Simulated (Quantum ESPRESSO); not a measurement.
The system is SnS2 (Berndtite-2T).

```
CELL_PARAMETERS angstrom
3.63900 0.00000 0.00000
-1.81950 3.15147 0.00000
0.00000 0.00000 5.86800
ATOMIC_POSITIONS crystal
Sn 0.00000 0.00000 0.00000
S 0.66667 0.33333 0.75000
S 0.33333 0.66667 0.25000
```

```yaml
Program: Quantum ESPRESSO 7.5
Task: single point
Functional: PBE
Potentials_or_basis: SSSP 1.3 efficiency PBE
Cutoff: 816 eV
Density_cutoff: 6531 eV
k_mesh: 8 × 8 × 5
Occupations: fermi-dirac, width 0.05 eV
Spin: no spin polarisation
```

On this cell: pressure 4.4 GPa; largest force 0.267 eV/Å; band gap on the k mesh 1.46 eV, indirect (least direct gap 1.95 eV).

The same run follows on a disturbed copy (atoms moved at random, drawn with an rms of 0.05 Å):

```
Sn S
1.0
     3.63900    0.00000    0.00000
    -1.81950    3.15147    0.00000
     0.00000    0.00000    5.86800
Sn S
1 2
Direct
  0.99016 0.98852 0.00451
  0.66031 0.33255 0.74897
  0.33613 0.66775 0.24460
```

Problem. What changes?

Solution. The energy moves by +11.5 meV/atom; pressure 5.1 GPa; largest force 0.890 eV/Å; band gap on the k mesh 1.45 eV, indirect (least direct gap 1.94 eV).

Forces on the atoms (eV/Å):
```
Sn   0.094  0.274 -0.842
S    0.046 -0.105 -0.019
S   -0.140 -0.169  0.861
```

Stress tensor (GPa, compression positive):
```
 5.30  0.13 -0.55
 0.13  5.05 -0.18
-0.55 -0.18  5.10
```

Caveats: spin-orbit coupling is left out, which moves the levels of the heavy elements; an odd mesh through Γ misses points on the zone boundary, where band edges often lie; this functional lacks dispersion, which binds the layers, so the pressure and a relaxed spacing across them are unreliable (some runs).

Of two timed runs behind this (PBE single point; inputs of 3 atoms), the shorter needed 74 s of wall time and the longer 4.1 min, on one thread of Arm Neoverse V1. Launch command of the longer: `OMP_NUM_THREADS=1 pw.x -in pw.in > pw.out`. The hosts were shared with other jobs, which can slow a run.
